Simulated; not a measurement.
A plane-wave DFT run (scalar-relativistic PAW potentials unless the input names others): input and command.

```yaml
crystal:
  lattice:
    - [4.6756312927, 0.0, 0.0]
    - [-2.3378156464, 4.0492154782, 0.0]
    - [0.0, 0.0, 7.6676360356]
  atoms:
    - { symbol: Ca, position: [0.0, 0.0, 0.0] }
    - { symbol: Mn, position: [0.6666666667, 0.3333333333, 0.6250171946], spin: 4.96 }
    - { symbol: Mn, position: [0.3333333333, 0.6666666667, 0.3749828054], spin: 4.96 }
    - { symbol: Bi, position: [0.6666666667, 0.3333333333, 0.2460344346] }
    - { symbol: Bi, position: [0.3333333333, 0.6666666667, 0.7539655654] }
basis:
  ecutwfc: 500
kpoints:
  mp_grid: { grid: [12, 12, 6] }
hamiltonian:
  xc: r2scan
scf:
  max_iter: 50
output:
  forces: true
  eigenvalues: true
  stress: true
magnetization:
  spin_polarized: true
```

```bash
dft run input.yaml --threads 2 --pin off --max-ram 5120MiB --backend cpu --events-out ev --progress --plain --runs-dir out
```

What is wrong with this input?

The program refuses it, because of no occupation method (scf.occupations: {"method": "gaussian", "width": 0.1} → not typed). With the sound run's settings it is accepted.

Abridged log:
```
Error: YAML parse error: `scf.occupations.method` is required: fixed only where the cell keeps a band gap throughout the run, explicit beside scf.occupations.values (under evaluate: without them), else a smearing such as fermi_dirac (scf.occupations.width is optional; its entry in the input reference gives the default)
```